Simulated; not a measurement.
**Calculated gradients around a point defect for AlN with Zn replacing Al**

Defect: Zn replacing Al, cell charge -1, 48 atoms; a supercell of AlN (wurtzite type, P6_3mc) built from a structure deposited in the COD, with the ions relaxed around the defect (PBE).

```xyz
48
Lattice="9.3300 0.0000 0.0000 -3.1100 5.3867 0.0000 0.0000 0.0000 9.9600" Properties=species:S:1:pos:R:3 pbc="T T T"
Zn    1.5598    0.8991    0.0260
Al    1.5544    0.8971    4.9569
Al   -0.0170    3.5811   -0.0127
Al   -0.0005    3.5912    4.9833
Al    4.6548    0.8994   -0.0051
Al    4.6683    0.8954    4.9812
Al    3.1159    3.5892   -0.0079
Al    3.1117    3.5971    4.9811
Al    7.7870    0.9122   -0.0073
Al    7.7721    0.8994    4.9817
Al    6.2270    3.5858   -0.0122
Al    6.2167    3.5859    4.9824
Al    0.0034    1.7961    2.4970
Al    0.0017    1.7981    7.4792
Al   -1.5550    4.4904    2.4950
Al   -1.5538    4.4877    7.4796
Al    3.1079    1.7956    2.4985
Al    3.1109    1.7963    7.4740
Al    1.5502    4.4857    2.4788
Al    1.5525    4.4883    7.4765
Al    6.2190    1.7938    2.4802
Al    6.2190    1.7923    7.4853
Al    4.6680    4.4916    2.4803
Al    4.6639    4.4905    7.4794
N     1.5567    0.8985    2.0560
N     1.5559    0.8973    6.8614
N    -0.0027    3.5897    1.9044
N     0.0086    3.5968    6.8657
N     4.6634    0.8965    1.9051
N     4.6714    0.8921    6.8710
N     3.1122    3.5938    1.9030
N     3.1088    3.6008    6.8722
N     7.7752    0.8998    1.9047
N     7.7689    0.8944    6.8719
N     6.2183    3.5879    1.9013
N     6.2097    3.5846    6.8746
N    -0.0140    1.8020    4.4044
N    -0.0755    1.8381    9.3340
N    -1.5590    4.4722    4.4040
N    -1.5624    4.3964    9.3350
N     3.1258    1.8060    4.4067
N     3.2052    1.8541    9.3306
N     1.5551    4.4884    4.3815
N     1.5536    4.4870    9.3755
N     6.2181    1.7927    4.3831
N     6.2120    1.7772    9.3792
N     4.6668    4.4915    4.3840
N     4.6701    4.5030    9.3760
```

Atoms are numbered from 1 in the order listed; like atoms form one site, named after its first atom.

The defect sits at fractional position (0.2228, 0.1669, 0.0026).

Method: Kohn–Sham DFT, PBE, plane waves and PAW (field gradients read without the response of the frozen cores, which leaves them typically 4 to 6 % off), scalar-relativistic, 420 eV cutoff, Γ-centred 3×4×3 k-points, Fermi–Dirac smearing 0.01 eV, cell charge -1.

V_zz is the principal component of the electric field gradient with the largest magnitude, η = (V_xx − V_yy)/V_zz and C_Q = eQV_zz/h.

Moments used: Q(67Zn) = 122.0 mb; Q(14N) = 20.44 mb; Q(27Al) = 146.6 mb.

Task: List the sites by distance from the defect with their parameters.

Result: The run is not spin-polarised.

```
site  atoms alike  distance (Å)  V_zz (10²¹ V/m²)     η  C_Q (MHz)
  Zn            1          0.00              1.17  0.43       3.45
 N38            1          2.00              0.75  0.76      0.370
 N40            1          2.00              0.76  0.69      0.373
 N42            1          2.01              0.77  0.49      0.378
 N25            1          2.03              0.70  0.09      0.348
Al17            1          3.05             -1.21  0.68      -4.31
Al15            1          3.05             -1.20  0.77      -4.25
Al13            1          3.05             -1.18  0.76      -4.20
Al16            1          3.08             -0.77  0.21      -2.73
Al12            1          5.86              0.31  0.82       1.08
 N45            1          6.44             0.092  0.10      0.046
```

The nearest sites are listed, then the nearest (where missing) and the farthest of each element: 11 of 48 sites, with |V_zz| up to 1.34 on the others.

In the pure host the sites of Al and N aren't cubic and carry a gradient already, which isn't given here, so their values aren't the defect's effect alone.

The impurity has 4 N at 2.00–2.03 Å; also 1 N at 3.12 Å.

The defect repeats with the cell of 48 atoms, so it feels its images. Al12 and N45 lie about as near to a second image as to the first, so V_zz and η there (zeros too) aren't those beside a lone defect. The shape of the repeated cell lowers the symmetry of the defect's site from 3m to 1, so η and the spread among like neighbours partly reflect the cell. A uniform background compensates the cell's charge.

The relaxation (5 steps) took 3.6 min of wall time (14 min of CPU time) and 2.6 GiB at its peak, on 4 threads of Arm Neoverse V1 (aarch64; 8 cores open to the job, memory cap 8.0 GiB, no GPU), a shared host with a load of 0.5 a core.
